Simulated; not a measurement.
Crystal: VClO.

```
V Cl O
1.0
     3.30000    0.00000    0.00000
     0.00000    3.78000    0.00000
     0.00000    0.00000    7.91000
V Cl O
2 2 2
Direct
  0.50000 0.00000 0.88520
  0.00000 0.50000 0.11480
  0.00000 0.00000 0.67210
  0.50000 0.50000 0.32790
  0.00000 0.00000 0.04580
  0.50000 0.50000 0.95420
```

Base run:

- Program: an electronic-structure code
- Functional: PBEsol
- Potentials or basis: built-in PAW
- Cutoff: 420 eV (not typed: the program's choice for these potentials)
- k mesh: 8 × 7 × 4
- Occupations: fermi-dirac, width 0.05 eV
- Spin: collinear spin, ferromagnetic start
- Starting moments: [2.0, 2.0, 0.0, 0.0, 0.0, 0.0] μB
- Hubbard terms: V d U = 1 eV

Its results: band gap on the k mesh none (metal or under the smearing width); pressure -1.3 GPa; net moment 4.00 μB per cell; site moments V +1.51; Cl -0.01; O -0.02 μB; largest force 0.194 eV/Å.

Q: The run is repeated on the same cell with these changes: hubbard terms from V d U = 1 eV to V d U = 3 eV. What comes out?

A: Band gap on the k mesh 1.33 eV, indirect (least direct gap 1.35 eV); pressure 1.1 GPa; net moment 4.00 μB per cell; site moments V +1.53; Cl -0.01; O -0.02 μB; largest force 0.116 eV/Å.

Caveats: the magnetic or orbital state may not be the lowest; the PAW data sets come from PBE, with cores solved anew for the run's functional, which leaves a small shift of forces and pressure.

A k mesh can miss the band edges.

Time and hardware: of two timed runs behind this (PBEsol+U band structure; inputs of 6 atoms), the shorter needed 4.7 min of wall time and the longer 7.8 min, on 2 threads of Arm Neoverse N1. Launch command: `dft run input.yaml --threads 2 --pin off --max-ram 5632MiB --backend cpu --events-out ev --progress --plain --runs-dir out`. The hosts were shared, so the times are rough. The program was a development build.
